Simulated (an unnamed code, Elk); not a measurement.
## Spin–orbit splittings in CdS

```
CELL_PARAMETERS angstrom
4.13480 0.00000 0.00000
-2.06740 3.58084 0.00000
0.00000 0.00000 6.74900
ATOMIC_POSITIONS crystal
Cd 0.33333 0.66667 0.00000
Cd 0.66667 0.33333 0.50000
S 0.33333 0.66667 0.38500
S 0.66667 0.33333 0.88500
```

Atom numbers follow the list: Cd1, Cd2, S3, S4.

The cell is COD entry 9008862, as deposited and not checked against the literature; nothing was relaxed. It differs from other determinations.

All numbers are computed: DFT, PBE, all-electron APW+lo, Dirac cores, scalar-relativistic bands (Elk 11.2.3 with local patches); DFT, PBE, all-electron APW+lo, Dirac cores, scalar-relativistic bands with second-variational spin-orbit coupling (Elk 11.2.3 with local patches).

Settings: a Γ-centred 7×7×4 k mesh, Fermi–Dirac smearing of 0.0272 eV, R·Kmax = 8 on the mean sphere radius, lmax = 10, no spin polarisation; local orbitals for empty d or f shells were added to the species files; the unnamed code's LAPW agrees with Elk's plain run of this crystal within 0.15 eV in the gap (where the two part, Elk's levels and gaps are left out).

Levels between -4 and 3 eV, each run counted from its own valence-band top. Scalar levels are listed once for both spins; with the coupling every spinor state is counted. Levels near the edges of the range can cross them.

(1) At Γ (0.000, 0.000, 0.000) the scalar-relativistic levels are -0.70 (×2), -0.04, 0.00 (×2), 1.22, 2.72. What are they with spin–orbit coupling?

(2) At K (0.333, 0.333, 0.000) the scalar-relativistic levels are -3.72 (×2), -3.08, -1.76 (×2), -1.74. What are they with spin–orbit coupling?

(3) Without the coupling the gap is 1.22 eV, direct at Γ. And with it?

Answers

(1) -0.72 (×2), -0.69 (×2), -0.06 (×2), -0.01 (×2), 0.00 (×2), 1.21 (×2), 2.71 (×2).

(2) -3.76, -3.73, -3.72 (×2), -3.09 (×2), -1.82, -1.78 (×2), -1.74 (×3).

(3) 1.21 eV, direct at Γ.

Wall time with 4 atoms in the input: unnamed code, 99 s on one thread (processor not recorded). Time covers all that its run computed. Some hosts were shared, so times are rough. The unnamed code was a development build.
